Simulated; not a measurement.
# How much do the gradients of HgF2 with an F vacancy depend on the method?

Cell: a supercell of HgF2 (fluorite type, Fm-3m) built from a computed structure from the Materials Project (it need not be an observed phase), with the ions relaxed around the defect (PBE).

Space group F-43m (No. 216); a = 11.1127 Å.

```
site  Wyckoff  site symmetry       x       y       z
 Hg1      16e            .3m  0.3757  0.1243  0.3757
 Hg4      16e            .3m  0.8779  0.8779  0.6221
  F9      24f           2.mm  0.0000  0.7512  0.0000
 F15       4c           -43m  0.2500  0.2500  0.2500
 F16       4a           -43m  0.5000  0.0000  0.5000
 F17      24g           2.mm  0.7500  0.9856  0.7500
 F23       4b           -43m  0.0000  0.5000  0.0000
```

One atom of each set is listed; the run and its k-mesh use a cell of 23 atoms with edges of 7.86, 7.86, 7.86 Å.

First run. All values are calculated (DFT, PBE, plane waves and PAW, scalar-relativistic, 420 eV cutoff, Γ-centred 3×3×3 k-points, Fermi–Dirac smearing 0.01 eV, cell charge +1), not measured.

| site | V_zz (10²¹ V/m²) | η |
| --- | --- | --- |
| Hg1 | -0.75 | 0.00 |
| Hg4 | 8.57 | 0.00 |
| F9 | 0.77 | 0.81 |
| F17 | -3.56 | 0.39 |

Second run. The same atoms and settings, except that the functional is r2SCAN and the cutoff is 500 eV.

Task: Given the first result, estimate the second.

Result: 

| site | V_zz | η | change of V_zz |
| --- | --- | --- | --- |
| Hg1 | -0.98 | 0.00 | -0.23 |
| Hg4 | 9.89 | 0.00 | +1.32 |
| F9 | 0.75 | 0.82 | -0.02 |
| F17 | -3.43 | 0.27 | +0.13 |

The largest change of V_zz is on Hg4, from 8.57 to 9.89. In per cent, |V_zz| changes by +15 to +31 on Hg, -3 to -2 on F (all sites that start above 0.5). Sites without a gradient aren't listed.

The defect repeats with the cell of 23 atoms, so it feels its images: sites between two images don't show the values beside a lone defect, and zeros or small values of η there can come from the images' arrangement. A uniform background compensates the cell's charge.
For the first run: Spin–orbit coupling is left out, which by the program's warning shifts gradients at and beside heavy atoms such as Hg by some per cent, and by up to a factor of two. With a gap of 0.7 eV on this mesh, small gradients can still move by 0.1 × 10²¹ V/m² or more as the k-mesh gets denser.
For the second run: Spin–orbit coupling is left out, which by the program's warning shifts gradients at and beside heavy atoms such as Hg by some per cent, and by up to a factor of two.

Timing: of two timed runs behind this (inputs of 23 atoms), the shorter needed 38 s of wall time and the longer 52 s, on one thread of Intel Xeon Platinum 8488C (Sapphire Rapids). Launch command: `dft run input.yaml --threads 1 --pin off --max-ram 3072MiB --backend cpu --events-out ev --progress --plain --runs-dir out`. The hosts were shared with other jobs. The program was a development build.
